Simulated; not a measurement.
A surface is cut from this relaxed crystal of Si₂W:

```
CELL_PARAMETERS angstrom
-1.60565 1.60565 3.90231
1.60565 -1.60565 3.90231
1.60565 1.60565 -3.90231
ATOMIC_POSITIONS crystal
Si 0.33482 0.33482 0.00000
Si 0.66518 0.66518 0.00000
W 0.00000 0.00000 0.00000
```

Miller indices refer to the conventional cell of I4/mmm (No. 139), a = 3.211 Å, b = 3.211 Å, c = 7.805 Å, α = 90.00°, β = 90.00°, γ = 90.00°.

Level of theory: DFT r2SCAN, scalar-relativistic, plane waves, PAW. Cutoff 500 eV, Gaussian smearing of 0.10 eV, no spin polarisation. A dipole correction acts along the normal.

The slab isn't stoichiometric, so its surface energy depends on the chemical potentials; it is given with the excess atoms taken from the element's standard state, a limit at which the compound may itself be unstable, so the figure can be too low.

A relaxed slab with low-index faces, about a nanometre thick, has these properties:

* Surface energy with the excess atoms taken from the elements: 4.38 J/m²
* Work function: 4.36 eV

(1) Which low-index plane was cut, and which atoms end it?

Spin-orbit coupling is left out, which matters for the bands of heavy elements.

Answers

(1) The (001) plane, with W in the top plane and W in the bottom one as cut, before relaxation. The planes from bottom to top: W, Si, Si, W, Si, Si, W.

Time and hardware: 6 of the runs behind this took 3 s to 5.1 min of wall time each (median 38 s), on one thread of Arm Neoverse V1 or Intel Xeon Platinum 8259CL (Skylake/Cascade Lake), where recorded. Of these: r2SCAN single point (2 runs, 3 to 7 atoms), 21 to 55 s each; r2SCAN cell relaxation (3 atoms), 5.1 min. This isn't a like-for-like benchmark. Some hosts were shared, and the program was a development build.
